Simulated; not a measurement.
# CuPd (Skaergaardite) (Pm-3m): settings compared

The runs below take CuPd (Skaergaardite) through relaxation of cell and atoms, with PBEsol, PBE.

Everything below comes from runs of the program. Logs are shortened: lines on timing, memory, paths and dates and some standing lists are left out, and cuts for length are marked.

## Step 1: The structure

Symmetry: Pm-3m, No. 221, cubic system. The conventional cell has a = 2.988 Å, b = 2.988 Å, c = 2.988 Å, α = 90.00°, β = 90.00°, γ = 90.00°. Pd (site symmetry m-3m) is surrounded by 8 Cu at 2.59 Å. Cu (site symmetry m-3m) is surrounded by 8 Pd at 2.59 Å.

## Step 2: Relaxation of cell and atoms, PBEsol, target pressure 30 GPa, at which the enthalpy is minimised

input.yaml

```yaml
crystal:
  lattice:
    - [2.988, 0.0, 0.0]
    - [0.0, 2.988, 0.0]
    - [0.0, 0.0, 2.988]
  atoms:
    - { symbol: Pd, position: [0.5, 0.5, 0.5] }
    - { symbol: Cu, position: [0.0, 0.0, 0.0] }
kpoints:
  mp_grid: { grid: [9, 9, 9] }
scf:
  occupations: { method: fermi_dirac, width: 0.05 }
hamiltonian:
  xc: pbesol
  pseudopotentials: { kind: all_electron, lapw: { basis_error: 0.001 } }
output:
  forces: true
  stress: true
relax:
  f_tol: 0.005
  max_steps: 60
  cell: { p_target: 30.0 }
```

Potentials or basis: all-electron LAPW, scalar-relativistic.

Launch:

```bash
> dft run input.yaml --threads 1 --pin off --max-ram 3072MiB --backend cpu --events-out ev --progress --plain --runs-dir out
```

Log:

```text
Warning: RAYON_NUM_THREADS=1 ignored (pool sized by the plan → 1); use --threads N
The last accepted step is kept in <dir> (removed where the run ends without a failure and the disk answers)
LAPW: plane waves up to 9.125 Å⁻¹, error target 1.0e-3 eV per atom; small_component_spin mean_spin; Cu in spheres of 1.238 Å, 19 of its electrons in bands, Dirac shells []; Pd in spheres of 1.272 Å, 28 of its electrons in bands, Dirac shells [] (how accurate: hamiltonian.pseudopotentials.lapw.basis_error, Limitations)
Engine: dft, aarch64-unknown-linux-gnu
Pseudopotentials: kind: all_electron
Pseudopotential: Pd, LAPW, valence charge 28, lapw/all_electron/scalar/gaussian/Pd, Koelling and Harmon's equation, gaussian nucleus
Pseudopotential: Cu, LAPW, valence charge 19, lapw/all_electron/scalar/gaussian/Cu, Koelling and Harmon's equation, gaussian nucleus
Functional definition: PBEsol
  exchange = pbesol_x
  correlation = pbesol_c
Crystal: 2 atoms, lattice volume = 26.677 Å³
Basis set: ecut = 317.27427421279566 eV, 341 PW (Γ), exchange–correlation at level 2
Bands: 29, of which v1, the nominal top of the filled ones, is band 24 counted from 1 (23 counted from 0)
Symmetry: 48 space group operations
Space group: Pm-3m (ITA 221), of the structure as read, at distance tolerance 3.0e-5 Å
k-points: 35 of 729
Non-local potential: Pd, projectors of the file, none
Non-local potential: Cu, projectors of the file, none
Initial density: superposition of atomic densities (chi_scale 0.1, normalization cell, long waves kept (reshape's long-wave potential 0.00 eV rms))
Initial wavefunctions: plane waves of lowest kinetic energy (no species holds an atomic orbital)
Functional: x = pbesol(κ = 0.804, μ = 0.12345679012345678), c = pbesol(β = 0.046)
iter 1 solved again at ethr=3.88e-3 eV; its pass at ethr=1.00e-1 eV (dr2=1.82e0 eV) is discarded
SCF iter   1: F=—  HF=-182240.690349 eV  |F-HF|=—  |Δ(HF+E_count)|=         —  Δρ=8.26e-2  dr2=1.83e0  ethr=3.88e-3  ⟨swp⟩=2.1  Hψ=6672  notcnv=0
preconditioner: auto → Kerker (q_TF=auto, 2.998 Å⁻¹)  [metal: Δε(μ)=0.010 eV  Ē_g=11.269 eV  σ=0.050 eV  W_gap=0.05  n_scr=18 (ndim 8)  ℏωp=32.9 eV  f_vac=0.000  D(μ)=2.93/eV (n_scr^D=32)]
iter 2 solved again at ethr=5.80e-5 eV; its pass at ethr=3.88e-3 eV (dr2=2.72e-2 eV) is discarded
SCF iter   2: F=—  HF=-182239.485767 eV  |F-HF|=—  |Δ(HF+E_count)|=    1.20e0  Δρ=1.44e-2  dr2=2.73e-2  ethr=5.80e-5  ⟨swp⟩=2.0  Hψ=5057  notcnv=0
SCF iter   3: F=—  HF=-182238.650926 eV  |F-HF|=—  |Δ(HF+E_count)|=   8.35e-1  Δρ=1.81e-2  dr2=6.75e-2  ethr=5.80e-5  ⟨swp⟩=3.0  Hψ=3412  notcnv=0
SCF iter   4: F=—  HF=-182238.647885 eV  |F-HF|=—  |Δ(HF+E_count)|=         —  Δρ=2.01e-2  dr2=1.66e-1  ethr=5.80e-5  ⟨swp⟩=2.5  Hψ=3052  notcnv=0
the basis was enlarged: its passes take 42.4 KiB over the memory plan, 1 of 1 planned eigensolver slots
SCF iter   5: F=—  HF=-182238.596799 eV  |F-HF|=—  |Δ(HF+E_count)|=   5.11e-2  Δρ=6.96e-3  dr2=1.89e-2  ethr=5.80e-5  ⟨swp⟩=2.0  Hψ=2757  notcnv=0
SCF iter   6: F=—  HF=-182238.597994 eV  |F-HF|=—  |Δ(HF+E_count)|=   1.20e-3  Δρ=1.74e-3  dr2=1.18e-3  ethr=4.01e-5  ⟨swp⟩=2.0  Hψ=2733  notcnv=0
SCF iter   7: F=—  HF=-182238.597559 eV  |F-HF|=—  |Δ(HF+E_count)|=   4.35e-4  Δρ=9.85e-4  dr2=2.35e-4  ethr=2.51e-6  ⟨swp⟩=2.0  Hψ=2862  notcnv=0
SCF iter   8: F=—  HF=-182238.597352 eV  |F-HF|=—  |Δ(HF+E_count)|=   2.07e-4  Δρ=1.55e-4  dr2=4.47e-6  ethr=5.01e-7  ⟨swp⟩=2.0  Hψ=2862  notcnv=0
SCF iter   9: F=—  HF=-182238.597353 eV  |F-HF|=—  |Δ(HF+E_count)|=   1.12e-6  Δρ=8.20e-5  dr2=3.28e-6  ethr=9.51e-9  ⟨swp⟩=2.0  Hψ=2862  notcnv=0
SCF iter  10: F=—  HF=-182238.597352 eV  |F-HF|=—  |Δ(HF+E_count)|=   9.03e-7  Δρ=2.71e-5  dr2=3.40e-7  ethr=6.98e-9  ⟨swp⟩=2.0  Hψ=2862  notcnv=0
SCF iter  11: F=-182238.597352 eV  HF=-182238.597352 eV  |F-HF|=9.23e-9  |Δ(HF+E_count)|=   9.87e-8  Δρ=6.18e-6  dr2=1.25e-8  ethr=7.24e-10  ⟨swp⟩=2.0  Hψ=2862  notcnv=0
SCF 1 converged in 11 iterations: F = -182238.597352 eV  dr2 = 1.25e-8
relax step   1: F+E_penalty+E_count = -182238.59735207 eV  Δ(F+E_penalty+E_count) = +0.000e0 eV  max|allowed force component| = 5.916e-30 eV/Å  Δτ_max = 0.0000 Å  P = -4.561 GPa  Ω = 26.677 Å³  (11 SCF iters, accepted)
Crystal: 2 atoms, lattice volume = 22.963 Å³
Basis set: ecut = 350.62713231982457 eV, 341 PW (Γ), exchange–correlation at level 2
Initial density: handed on by an earlier stage of this run
Initial wavefunctions: those handed on with the density
iter 1 solved again at ethr=3.61e-7 eV; its pass at ethr=1.00e-1 eV (dr2=1.70e-4 eV) is discarded
SCF iter   1: F=—  HF=-182238.352455 eV  |F-HF|=—  |Δ(HF+E_count)|=         —  Δρ=1.37e-3  dr2=1.74e-4  ethr=3.61e-7  ⟨swp⟩=5.2  Hψ=6384  notcnv=0
preconditioner: auto → none  [metal: Δε(μ)=0.036 eV  Ē_g=13.469 eV  σ=0.050 eV  W_gap=0.18  n_scr=6 (ndim 8)  ℏωp=35.5 eV  f_vac=0.000  D(μ)=1.60/eV (n_scr^D=18)]
SCF iter   2: F=—  HF=-182238.350215 eV  |F-HF|=—  |Δ(HF+E_count)|=   2.24e-3  Δρ=4.65e-3  dr2=5.65e-3  ethr=3.61e-7  ⟨swp⟩=3.0  Hψ=3337  notcnv=0
SCF iter   3: F=—  HF=-182238.346721 eV  |F-HF|=—  |Δ(HF+E_count)|=   3.49e-3  Δρ=9.90e-4  dr2=1.74e-4  ethr=3.61e-7  ⟨swp⟩=3.0  Hψ=3180  notcnv=0
SCF iter   4: F=—  HF=-182238.347210 eV  |F-HF|=—  |Δ(HF+E_count)|=   4.90e-4  Δρ=1.61e-3  dr2=9.26e-4  ethr=3.61e-7  ⟨swp⟩=2.8  Hψ=2910  notcnv=0  recentre
iter 5 solved again at ethr=4.67e-9 eV; its pass at ethr=3.61e-7 eV (dr2=2.20e-6 eV) is discarded
SCF iter   5: F=—  HF=-182238.346583 eV  |F-HF|=—  |Δ(HF+E_count)|=   6.27e-4  Δρ=1.28e-4  dr2=2.19e-6  ethr=4.67e-9  ⟨swp⟩=2.0  Hψ=4938  notcnv=0
SCF iter   6: F=—  HF=-182238.346583 eV  |F-HF|=—  |Δ(HF+E_count)|=   7.00e-7  Δρ=1.57e-5  dr2=8.70e-8  ethr=4.66e-9  ⟨swp⟩=2.0  Hψ=2860  notcnv=0
SCF iter   7: F=-182238.346583 eV  HF=-182238.346583 eV  |F-HF|=6.98e-10  |Δ(HF+E_count)|=   5.69e-8  Δρ=2.35e-6  dr2=6.12e-10  ethr=1.85e-10  ⟨swp⟩=2.0  Hψ=2860  notcnv=0
SCF 2 converged in 7 iterations: F = -182238.346583 eV  dr2 = 6.12e-10
relax step   2: F+E_penalty+E_count = -182238.34658255 eV  Δ(F+E_penalty+E_count) = +2.508e-1 eV  max|allowed force component| = 9.861e-31 eV/Å  Δτ_max = 0.0000 Å  P = +31.347 GPa  Ω = 22.963 Å³  (7 SCF iters, accepted)
Crystal: 2 atoms, lattice volume = 23.083 Å³
Basis set: ecut = 349.4064573099974 eV, 341 PW (Γ), exchange–correlation at level 2
iter 1 solved again at ethr=5.24e-9 eV; its pass at ethr=1.00e-1 eV (dr2=2.46e-6 eV) is discarded
SCF iter   1: F=—  HF=-182238.369506 eV  |F-HF|=—  |Δ(HF+E_count)|=         —  Δρ=6.72e-5  dr2=5.43e-7  ethr=5.24e-9  ⟨swp⟩=5.1  Hψ=5889  notcnv=0
preconditioner: auto → none  [metal: Δε(μ)=0.024 eV  Ē_g=13.384 eV  σ=0.050 eV  W_gap=0.12  n_scr=6 (ndim 8)  ℏωp=35.4 eV  f_vac=0.000  D(μ)=1.72/eV (n_scr^D=18)]
SCF iter   2: F=—  HF=-182238.369504 eV  |F-HF|=—  |Δ(HF+E_count)|=   2.41e-6  Δρ=2.00e-4  dr2=1.13e-5  ethr=1.15e-9  ⟨swp⟩=3.0  Hψ=3271  notcnv=0
SCF iter   3: F=—  HF=-182238.369497 eV  |F-HF|=—  |Δ(HF+E_count)|=   6.32e-6  Δρ=4.19e-5  dr2=2.36e-7  ethr=1.15e-9  ⟨swp⟩=3.0  Hψ=3019  notcnv=0
SCF iter   4: F=—  HF=-182238.369498 eV  |F-HF|=—  |Δ(HF+E_count)|=   4.60e-7  Δρ=6.17e-5  dr2=1.40e-6  ethr=5.03e-10  ⟨swp⟩=3.0  Hψ=2976  notcnv=0  recentre
iter 5 solved again at ethr=8.98e-12 eV; its pass at ethr=5.03e-10 eV (dr2=4.22e-9 eV) is discarded
SCF iter   5: F=-182238.369497 eV  HF=-182238.369497 eV  |F-HF|=7.33e-9  |Δ(HF+E_count)|=   8.00e-7  Δρ=5.42e-6  dr2=4.21e-9  ethr=8.98e-12  ⟨swp⟩=2.0  Hψ=4933  notcnv=0
SCF 3 converged in 5 iterations: F = -182238.369497 eV  dr2 = 4.21e-9
relax step   3: F+E_penalty+E_count = -182238.36949713 eV  Δ(F+E_penalty+E_count) = -2.291e-2 eV  max|allowed force component| = 5.259e-31 eV/Å  Δτ_max = 0.0000 Å  P = +29.627 GPa  Ω = 23.083 Å³  (5 SCF iters, accepted)
Crystal: 2 atoms, lattice volume = 23.057 Å³
Basis set: ecut = 349.671469289473 eV, 341 PW (Γ), exchange–correlation at level 2
iter 1 solved again at ethr=2.06e-10 eV; its pass at ethr=1.00e-1 eV (dr2=9.69e-8 eV) is discarded
SCF iter   1: F=—  HF=-182238.364616 eV  |F-HF|=—  |Δ(HF+E_count)|=         —  Δρ=1.61e-5  dr2=2.97e-8  ethr=2.06e-10  ⟨swp⟩=5.2  Hψ=5899  notcnv=0
preconditioner: auto → none  [metal: Δε(μ)=0.024 eV  Ē_g=13.397 eV  σ=0.050 eV  W_gap=0.12  n_scr=6 (ndim 8)  ℏωp=35.4 eV  f_vac=0.000  D(μ)=1.71/eV (n_scr^D=18)]
SCF iter   2: F=—  HF=-182238.364615 eV  |F-HF|=—  |Δ(HF+E_count)|=   1.39e-7  Δρ=3.82e-5  dr2=3.90e-7  ethr=6.31e-11  ⟨swp⟩=3.0  Hψ=3248  notcnv=0
SCF iter   3: F=-182238.364615 eV  HF=-182238.364615 eV  |F-HF|=2.58e-8  |Δ(HF+E_count)|=   2.73e-7  Δρ=7.00e-6  dr2=9.37e-9  ethr=6.31e-11  ⟨swp⟩=2.9  Hψ=2934  notcnv=0
SCF 4 converged in 3 iterations: F = -182238.364615 eV  dr2 = 9.37e-9
relax step   4: F+E_penalty+E_count = -182238.36461509 eV  Δ(F+E_penalty+E_count) = +4.882e-3 eV  max|allowed force component| = 9.203e-31 eV/Å  Δτ_max = 0.0000 Å  P = +29.998 GPa  Ω = 23.057 Å³  (3 SCF iters, accepted)
iter 1 solved again at ethr=2.00e-11 eV; its pass at ethr=1.00e-1 eV (dr2=9.40e-9 eV) is discarded
SCF iter   1: F=—  HF=-182238.364615 eV  |F-HF|=—  |Δ(HF+E_count)|=         —  Δρ=7.00e-6  dr2=9.36e-9  ethr=2.00e-11  ⟨swp⟩=3.3  Hψ=4953  notcnv=0
SCF iter   2: F=—  HF=-182238.364615 eV  |F-HF|=—  |Δ(HF+E_count)|=   3.09e-8  Δρ=9.97e-6  dr2=3.63e-8  ethr=1.99e-11  ⟨swp⟩=2.4  Hψ=2879  notcnv=0
SCF iter   3: F=-182238.364615 eV  HF=-182238.364615 eV  |F-HF|=5.97e-8  |Δ(HF+E_count)|=   7.22e-9  Δρ=4.87e-6  dr2=5.59e-9  ethr=1.99e-11  ⟨swp⟩=2.3  Hψ=2872  notcnv=0
SCF 5 converged in 3 iterations: F = -182238.364615 eV  dr2 = 5.59e-9
relax step   5: F+E_penalty+E_count = -182238.36461526 eV  Δ(F+E_penalty+E_count) = -1.642e-7 eV  max|allowed force component| = 1.315e-30 eV/Å  Δτ_max = 0.0000 Å  P = +29.998 GPa  Ω = 23.057 Å³  stress off target by 2.07e-3 GPa  SCF on the basis re-selected at this cell (its energy is not comparable with the rows above)  (3 SCF iters)
basis re-selected at this cell: Δ(F+E_penalty+E_count) = -1.642e-7 eV, ΔP = -0.000 GPa vs the last step (what re-selecting the basis moved, after the strain that the cell walked since its last selection, with what the two solves' SCF thresholds leave and, on support functions, any second-order correction that the steps lacked; it is no measure of the basis error at this ecutwfc). This SCF's stress stands 2.07e-3 GPa from its target on what of the cell is left free (relax.cell.stress_tol is 5.00e-2 GPa) and its largest allowed force component is 1.31e-30 eV/Å (relax.f_tol is 5.00e-3 eV/Å): within both
SCF converged after 3 iterations
Free energy (F): -182238.364615 eV
Harris-Foulkes:  -182238.364615 eV  (|F-HF|=5.97e-8)
Internal energy: -182238.350889 eV  (E = F + TS)
E sigma→0 (E₀):  -182238.357752 eV
Entropy (-TS):   -0.013726 eV (-6.863 meV/atom)
Fermi energy:    22.549910 eV
--- Per-component energies (eV) ---
  E_band       = -3349.763618
  E_kinetic    = 188995.107379
  E_xc         = -5662.375767
  E_electrostatic = -365571.082502  (all electrons and nuclei)
  E_smearing   = -0.013726  (= −TS)
  E_closure    = 0.000000  (closes the sum)
  E_atoms      = -182229.607671  (free atoms, spherical and without spin; not in F)
  Σ components = -182238.364615   (vs F -182238.364615, Δ=0.00e0)
  Basis errors (estimates in eV, not in F): energy 3.2e-4 per atom: plane waves 2.9e-4 (1.5e-4 summed), levels above the bands 2.8e-97, relativity 1.6e-8, radial functions 3.2e-5, core shells 2.5e-6; eigenvalues (radial functions only) 7.5e-7; not estimated: angular momenta, meshes, grids; target (lapw.basis_error) 1.0e-3; muffin-tin radii Cu 1.180 Å, Pd 1.211 Å
--- Forces (eV/Å), atoms counted from 1 ---
  atom   1  Pd    -0.00000000     0.00000000    -0.00000000
  atom   2  Cu    -0.00000000     0.00000000    -0.00000000
  max |Σ_I F_I| component: 4.21e-30 eV/Å
--- Stress (GPa, compression-positive) ---
       29.997926       0.000000      -0.000000
        0.000000      29.997926       0.000000
       -0.000000       0.000000      29.997926
  P = ⅓ Tr σ = 29.9979 GPa (299.979 kbar)
--- Relaxed structure (4 steps of the walk, 4 accepted, 1 SCFs on fresh bases) ---
  F+E_penalty+E_count = -182238.36461526 eV   max|allowed force component| = 1.315e-30 eV/Å   (the final SCF, on the basis selected at the relaxed cell)
  cell:  # Å, volume = 23.0571 Å³
    - [2.8462164448798126, 3.169759700137326e-34, -4.012354050806741e-36]
    - [3.169759700137326e-34, 2.8462164448798126, -1.2839532962581572e-34]
    - [-4.012354050806741e-36, -1.2839532962581572e-34, 2.8462164448798126]
  atoms:
    - { symbol: Pd, position: [0.5, 0.5, 0.5] }
    - { symbol: Cu, position: [-5.371290563328856e-36, 5.371290563329009e-36, -1.3428226408322426e-36] }
```

Wall time 43 s (1 thread of Arm Neoverse V1, shared host); peak memory 0.34 GiB.

Results:

- Free energy: -182238.3646 eV
- Relaxed volume: 11.53 Å³/atom
- Relaxed cell: a = 2.846 Å, b = 2.846 Å, c = 2.846 Å, α = 90.00°, β = 90.00°, γ = 90.00°
- Space group after relaxing (to 0.05 Å): Pm-3m (No. 221)
- Energy change on relaxing (the enthalpy is what falls): +116.4 meV/atom
- Ionic steps: 5
- Pressure after relaxing: 30.0 GPa

Step by step:
```
step  energy change (eV)  largest force (eV/Å)  volume (Å³)
   1              0.0000                0.0000        26.68
   2              0.2508                0.0000        22.96
   3              0.2279                0.0000        23.08
   4              0.2327                0.0000        23.06
   5              0.2327                0.0000        23.06
```

Final structure:
```cif
data_structure
_symmetry_space_group_name_H-M 'P 1'
_symmetry_Int_Tables_number 1
_cell_length_a 2.8462
_cell_length_b 2.8462
_cell_length_c 2.8462
_cell_angle_alpha 90.000
_cell_angle_beta 90.000
_cell_angle_gamma 90.000
_cell_volume 23.06
loop_
_atom_site_label
_atom_site_type_symbol
_atom_site_fract_x
_atom_site_fract_y
_atom_site_fract_z
_atom_site_occupancy
Pd1 Pd 0.50000 0.50000 0.50000 1
Cu1 Cu 0.00000 0.00000 0.00000 1
```

## Step 3: Relaxation of cell and atoms, PBE

Edit input.yaml of step 2 so:

```diff
@@ -9,3 +9,3 @@
 kpoints:
-  mp_grid: { grid: [9, 9, 9] }
+  mp_grid: { grid: [7, 7, 7] }
 scf:
@@ -13,3 +13,3 @@
 hamiltonian:
-  xc: pbesol
+  xc: pbe
   pseudopotentials: { kind: all_electron, lapw: { basis_error: 0.001 } }
@@ -21,2 +21,2 @@
   max_steps: 60
-  cell: { p_target: 30.0 }
+  cell: {}
```

Potentials or basis: all-electron LAPW, scalar-relativistic.

Launch:

```bash
> dft run input.yaml --threads 1 --pin off --max-ram 3072MiB --backend cpu --events-out ev --progress --plain --runs-dir out
```

Log:

```text
Warning: RAYON_NUM_THREADS=1 ignored (pool sized by the plan → 1); use --threads N
[... 1 set-up line as earlier in the session ...]
LAPW: plane waves up to 9.126 Å⁻¹, error target 1.0e-3 eV per atom; small_component_spin mean_spin; Cu in spheres of 1.238 Å, 19 of its electrons in bands, Dirac shells []; Pd in spheres of 1.272 Å, 28 of its electrons in bands, Dirac shells [] (how accurate: hamiltonian.pseudopotentials.lapw.basis_error, Limitations)
[... 4 set-up lines as earlier in the session ...]
Functional definition: PBE
  parameter kappa = 0.804
  parameter beta = 0.06672455060314922
  exchange = pbe_x(kappa = kappa, mu = beta*pi^2/3)
  correlation = pbe_c(beta = beta)
Crystal: 2 atoms, lattice volume = 26.677 Å³
Basis set: ecut = 317.30144192941157 eV, 341 PW (Γ), exchange–correlation at level 2
Bands: 29, of which v1, the nominal top of the filled ones, is band 24 counted from 1 (23 counted from 0)
[... 2 set-up lines as earlier in the session ...]
k-points: 20 of 343
[... 2 set-up lines as earlier in the session ...]
[... 54 lines left out ...]
basis re-selected at this cell: Δ(F+E_penalty+E_count) = +6.735e-8 eV, ΔP = -0.000 GPa vs the last step (what re-selecting the basis moved, after the strain that the cell walked since its last selection, with what the two solves' SCF thresholds leave and, on support functions, any second-order correction that the steps lacked; it is no measure of the basis error at this ecutwfc). This SCF's stress stands 1.12e-2 GPa from its target on what of the cell is left free (relax.cell.stress_tol is 5.00e-2 GPa) and its largest allowed force component is 1.15e-30 eV/Å (relax.f_tol is 5.00e-3 eV/Å): within both
SCF converged after 2 iterations
Free energy (F): -182341.202819 eV
Harris-Foulkes:  -182341.202819 eV  (|F-HF|=3.97e-8)
Internal energy: -182341.187236 eV  (E = F + TS)
E sigma→0 (E₀):  -182341.195027 eV
Entropy (-TS):   -0.015583 eV (-7.791 meV/atom)
Fermi energy:    18.143707 eV
--- Per-component energies (eV) ---
  E_band       = -3533.384026
  E_kinetic    = 189104.500678
  E_xc         = -5763.631812
  E_electrostatic = -365682.056102  (all electrons and nuclei)
  E_smearing   = -0.015583  (= −TS)
  E_closure    = 0.000000  (closes the sum)
  E_atoms      = -182333.494541  (free atoms, spherical and without spin; not in F)
  Σ components = -182341.202819   (vs F -182341.202819, Δ=0.00e0)
  Basis errors (estimates in eV, not in F): energy 2.8e-4 per atom: plane waves 2.6e-4 (1.4e-4 summed), levels above the bands 1.1e-89, relativity 4.7e-8, radial functions 2.1e-5, core shells 4.7e-7; eigenvalues (radial functions only) 5.1e-7; not estimated: angular momenta, meshes, grids; target (lapw.basis_error) 1.0e-3; muffin-tin radii Cu 1.249 Å, Pd 1.283 Å
--- Forces (eV/Å), atoms counted from 1 ---
  atom   1  Pd    -0.00000000    -0.00000000     0.00000000
  atom   2  Cu     0.00000000     0.00000000    -0.00000000
  max |Σ_I F_I| component: 1.64e-30 eV/Å
--- Stress (GPa, compression-positive) ---
        0.011179       0.000000      -0.000000
        0.000000       0.011179      -0.000000
       -0.000000      -0.000000       0.011179
  P = ⅓ Tr σ = 0.0112 GPa (0.112 kbar)
--- Relaxed structure (3 steps of the walk, 3 accepted, 1 SCFs on fresh bases) ---
  F+E_penalty+E_count = -182341.20281873 eV   max|allowed force component| = 1.150e-30 eV/Å   (the final SCF, on the basis selected at the relaxed cell)
  cell:  # Å, volume = 27.4061 Å³
    - [3.014967137315669, 6.419766481290786e-35, 1.2839532962581572e-34]
    - [3.2098832406453934e-35, 3.014967137315669, 0.0]
    - [1.2839532962581572e-34, 0.0, 3.014967137315669]
  atoms:
    - { symbol: Pd, position: [0.5, 0.5, 0.5] }
    - { symbol: Cu, position: [3.0213509418726606e-36, 3.357056602081752e-37, 6.714113204161213e-37] }
```

It took 25 s on 1 thread of Arm Neoverse V1, shared host; peak memory 0.29 GiB.

What came out:

* Free energy: -182341.2028 eV
* Relaxed volume: 13.70 Å³/atom
* Relaxed cell: a = 3.015 Å, b = 3.015 Å, c = 3.015 Å, α = 90.00°, β = 90.00°, γ = 90.00°
* Space group after relaxing (to 0.05 Å): Pm-3m (No. 221)
* Energy gained by relaxing: 4.9 meV/atom
* Ionic steps: 4
* Pressure after relaxing: 0.0 GPa

The path:
| step | energy change (eV) | largest force (eV/Å) | volume (Å³) |
| --- | --- | --- | --- |
| 1 | 0.0000 | 0.0000 | 26.68 |
| 2 | -0.0098 | 0.0000 | 27.37 |
| 3 | -0.0098 | 0.0000 | 27.41 |
| 4 | -0.0098 | 0.0000 | 27.41 |

Final structure:
```xyz
2
Lattice="3.0150 0.0000 0.0000 0.0000 3.0150 0.0000 0.0000 0.0000 3.0150" Properties=species:S:1:pos:R:3 pbc="T T T"
Pd    1.5075    1.5075    1.5075
Cu    0.0000    0.0000    0.0000
```

Caveat: the k mesh is thin for a metal, which can move the energy by tens of meV per atom. PBE usually gives volumes a little too large and moduli too small.

(Part 1 of 2 ends here.)
